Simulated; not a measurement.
Input file:

```yaml
crystal:
  lattice:
    - [1.7244049586, -2.1170070463, 0.0]
    - [1.7244049586, 2.1170070463, 0.0]
    - [0.0, 0.0, 9.5342538953]
  atoms:
    - { symbol: Nb, position: [0.5, 0.5, 0.7388274537] }
    - { symbol: Nb, position: [0.0, 0.0, 0.5] }
    - { symbol: Nb, position: [0.5, 0.5, 0.2611725463] }
    - { symbol: In, position: [0.0, 0.0, 0.0] }
basis:
  ecutwfc: 420
kpoints:
  mp_grid: { grid: [16, 16, 6] }
hamiltonian:
  xc: pbesol
scf:
  occupations: { method: gaussian, width: 0.1 }
output:
  forces: true
  stress: true
  eigenvalues: true
```

Command:
```bash
dft run input.yaml --threads 1 --pin off --max-ram 1331MiB --backend cpu --events-out ev --progress --plain --runs-dir out
```

Theory: DFT PBEsol, scalar-relativistic, plane waves, PAW.

From the run's log, abridged:

```
Pseudopotentials: kind: paw
Pseudopotential: Nb, paw, valence charge 13, recommended cutoff 420 eV (normal)
Pseudopotential: In, paw, valence charge 13, recommended cutoff 420 eV (normal)
Functional definition: PBEsol
Crystal: 4 atoms, lattice volume = 69.611 Å³
Basis set: ecut = 420 eV, 1369 PW (Γ), exchange–correlation on 40×40×128 points (8 copies of the dense FFT grid, shifted against one another)
Bands: 32, of which v1, the nominal top of the filled ones, is band 26 counted from 1 (25 counted from 0)
Symmetry: 8 space group operations
Space group: Cmmm (ITA 65), of the structure as read, at distance tolerance 4.1e-5 Å
k-points: 292 of 1536
Initial density: superposition of atomic densities (neutral atoms: chi_scale 0, normalization atom), corrected by the library's trained network
Initial wavefunctions: pseudopotential atomic-orbital guess
Functional: x = pbesol(κ = 0.804, μ = 0.12345679), c = pbesol(β = 0.046)
SCF iter   1: F=—  HF=-19011.339511 eV  |F-HF|=—  |Δ(HF+E_count)|=         —  Δρ=7.56e-3  dr2=8.30e-2  ethr=1.77e-3  ⟨swp⟩=5.3  Hψ=39316  notcnv=0
SCF iter   2: F=—  HF=-19011.329067 eV  |F-HF|=—  |Δ(HF+E_count)|=   1.04e-2  Δρ=3.53e-3  dr2=9.04e-3  ethr=1.60e-4  ⟨swp⟩=1.0  Hψ=11680  notcnv=0  defer=3
SCF iter   3: F=—  HF=-19011.326923 eV  |F-HF|=—  |Δ(HF+E_count)|=   2.14e-3  Δρ=1.10e-3  dr2=1.84e-3  ethr=1.74e-5  ⟨swp⟩=2.6  Hψ=13946  notcnv=0  defer=3
SCF iter   4: F=—  HF=-19011.326661 eV  |F-HF|=—  |Δ(HF+E_count)|=   2.63e-4  Δρ=2.33e-4  dr2=1.28e-4  ethr=3.54e-6  ⟨swp⟩=2.0  Hψ=10847  notcnv=0  defer=3
SCF iter   5: F=—  HF=-19011.326648 eV  |F-HF|=—  |Δ(HF+E_count)|=   1.29e-5  Δρ=5.55e-5  dr2=9.87e-6  ethr=2.46e-7  ⟨swp⟩=1.9  Hψ=10089  notcnv=0  defer=3
SCF iter   6: F=—  HF=-19011.326649 eV  |F-HF|=—  |Δ(HF+E_count)|=   8.41e-7  Δρ=1.28e-5  dr2=1.98e-7  ethr=1.90e-8  ⟨swp⟩=1.9  Hψ=9855  notcnv=0  defer=3
SCF iter   7: F=-19011.326648 eV  HF=-19011.326649 eV  |F-HF|=5.47e-9  |Δ(HF+E_count)|=   2.59e-8  Δρ=2.71e-6  dr2=8.13e-9  ethr=1.92e-10  ⟨swp⟩=7.8  Hψ=35833  notcnv=0
SCF 1 converged in 7 iterations: F = -19011.326648 eV  dr2 = 8.13e-9
SCF converged after 7 iterations
Free energy (F): -19011.326648 eV
Harris-Foulkes:  -19011.326649 eV  (|F-HF|=5.47e-9)
Internal energy: -19011.311016 eV  (E = F + TS)
E sigma→0 (E₀):  -19011.318832 eV
Entropy (-TS):   -0.015633 eV (-3.908 meV/atom)
Fermi energy:    18.180822 eV
--- Per-component energies (eV) ---
  E_band       = -120.945992
  E_kinetic    = 1440.311560
  E_local      = -2892.732789  (includes V_loc(G=0)·N_el)
  E_nonlocal   = 734.364028
  E_hartree    = 985.701641
  E_xc         = -741.981571
  E_vxc        = -744.142534  (∫ρ·V_xc dr)
  E_paw        = -13137.859070  (= ΣΔE_a)
  E_vpaw       = -630.148660  (= ΣTr[D̂ρ^β])
  E_aug_tail   = 0.000044  (compensation charges beyond the density's cutoff)
  E_ewald      = -5399.916890
  E_core_change = 0.802029  (= ΣΔE_core)
  E_smearing   = -0.015633  (= −TS)
--- Forces (eV/Å), atoms counted from 1 ---
  atom   1  Nb     0.00000000     0.00000000     0.70411223
  atom   2  Nb     0.00000000     0.00000000     0.00000000
  atom   3  Nb     0.00000000     0.00000000    -0.70411223
  atom   4  In     0.00000000     0.00000000     0.00000000
--- Stress (GPa, compression-positive) ---
       10.023485       0.000000       0.000000
        0.000000      20.670922       0.000000
        0.000000       0.000000       3.893328
  P = ⅓ Tr σ = 11.5292 GPa (115.292 kbar)
--- Band table (eV; the first three rows and the last of 292) ---
  k-point 0: bands = ["-36.2870", "-36.2559", "-35.9100", "-12.8823", "-12.5045", "-11.7912", "-11.7479", "-11.7192", "-11.4738", "-11.4640", "-11.3505", "-11.1610", "2.3474", "2.8302", "3.6105", "3.7326", "3.7457", "7.9525", "12.7876", "13.1478", "14.2347", "15.5003", "15.9350", "16.1085", "17.0903", "18.5405", "19.1932", "19.2560", "20.7244", "20.8928", "21.4627", "22.2267"]
  k-point 1: bands = ["-36.2870", "-36.2559", "-35.9100", "-12.8831", "-12.5032", "-11.7913", "-11.7485", "-11.7190", "-11.4738", "-11.4640", "-11.3505", "-11.1610", "2.3474", "2.8302", "3.6105", "3.7326", "3.7457", "7.9599", "12.4777", "13.5185", "14.2544", "15.4988", "15.8914", "16.1114", "17.0886", "18.5374", "19.0559", "19.2370", "20.7758", "20.8809", "21.4892", "22.2404"]
  k-point 2: bands = ["-36.2869", "-36.2560", "-35.9100", "-12.8847", "-12.5005", "-11.7915", "-11.7496", "-11.7188", "-11.4738", "-11.4640", "-11.3505", "-11.1610", "2.3474", "2.8302", "3.6105", "3.7326", "3.7457", "7.9751", "12.1817", "13.9033", "14.3626", "15.4960", "15.7700", "16.1174", "17.0851", "18.5313", "18.7991", "19.2015", "20.8591", "20.8810", "21.5420", "22.2553"]
  k-point 291: bands = ["-35.9096", "-35.9026", "-35.5794", "-13.0603", "-12.9606", "-12.7135", "-12.6002", "-12.5709", "-12.2720", "-12.1937", "-12.1536", "-11.6882", "2.5763", "3.0432", "3.2083", "3.7423", "4.2350", "13.8757", "14.1825", "14.2250", "14.3305", "15.9130", "16.2956", "16.4600", "18.1000", "18.2478", "19.3831", "20.7037", "20.9211", "21.2666", "21.3412", "22.4691"]
```

Self-consistency was reached.

Cost: the PBEsol single point behind this (4 atoms in its input) took 62 s on one thread (processor not recorded). The program was a development build.
